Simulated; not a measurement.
EuCo2As2:

```
Eu As Co
1.0
    -2.01194    2.01194    5.20845
     2.01194   -2.01194    5.20845
     2.01194    2.01194   -5.20845
Eu As Co
1 2 2
Direct
  0.00000 0.00000 0.00000
  0.63993 0.63993 0.00000
  0.36007 0.36007 0.00000
  0.25000 0.75000 0.50000
  0.75000 0.25000 0.50000
```

The cell is a database's computed one.

```yaml
Program: an electronic-structure code
Task: relaxation of cell and atoms
Functional: PBEsol
Potentials_or_basis: built-in PAW
Cutoff: "420 eV (not typed: the program's choice for these potentials)"
k_mesh: 9 × 9 × 9
Occupations: fermi-dirac, width 0.05 eV
Spin: collinear spin, ferromagnetic start
Starting_moments: "[7.0, 0.0, 0.0, 2.0, 2.0] μB"
```

At the start: volume 16.87 Å³/atom.

Task: How do energy, volume and symmetry change on relaxing?

Result: It ends after 6 steps and the volume is 15.99 Å³/atom (-5.2 %); space group I4/mmm (No. 139, to 0.05 Å); moment 8.19 μB per cell.

Step by step:
| step | energy change (eV) | largest force (eV/Å) | volume (Å³) |
| --- | --- | --- | --- |
| 1 | 0.0000 | 0.2068 | 84.33 |
| 2 | -0.0706 | 0.1517 | 79.32 |
| 3 | -0.0732 | 0.0142 | 80.14 |
| 4 | -0.0735 | 0.0067 | 79.98 |
| 5 | -0.0735 | 0.0002 | 79.95 |
| 6 | -0.0715 | 0.0005 | 79.95 |

Final structure:
```yaml
crystal:
  lattice:
    - [-1.97807, 1.97807, 5.10836]
    - [1.97807, -1.97807, 5.10836]
    - [1.97807, 1.97807, -5.10836]
  atoms:
    - { symbol: Eu, position: [0.00000, 0.00000, 0.00000] }
    - { symbol: As, position: [0.63460, 0.63460, 0.00000] }
    - { symbol: As, position: [0.36540, 0.36540, 0.00000] }
    - { symbol: Co, position: [0.25000, 0.75000, 0.50000] }
    - { symbol: Co, position: [0.75000, 0.25000, 0.50000] }
```

Caveat: the plane-wave basis is chosen anew once the cell has moved, so the energies of steps on either side of that aren't comparable; without U or exact exchange the f levels are misplaced, which can close gaps and shift moments and volumes; the PAW data sets come from PBE, with cores solved anew for the run's functional, which leaves a small shift of forces and pressure.

The PBEsol cell relaxation behind this (5 atoms in its input) took 2.2 min on 2 threads of Intel Xeon 6975P-C (Granite Rapids), with a peak memory of 1.1 GiB. The command was `dft run input.yaml --threads 2 --pin off --max-ram 5632MiB --backend cpu --events-out ev --progress --plain --runs-dir out`. The host was shared with other jobs. The program was a development build.
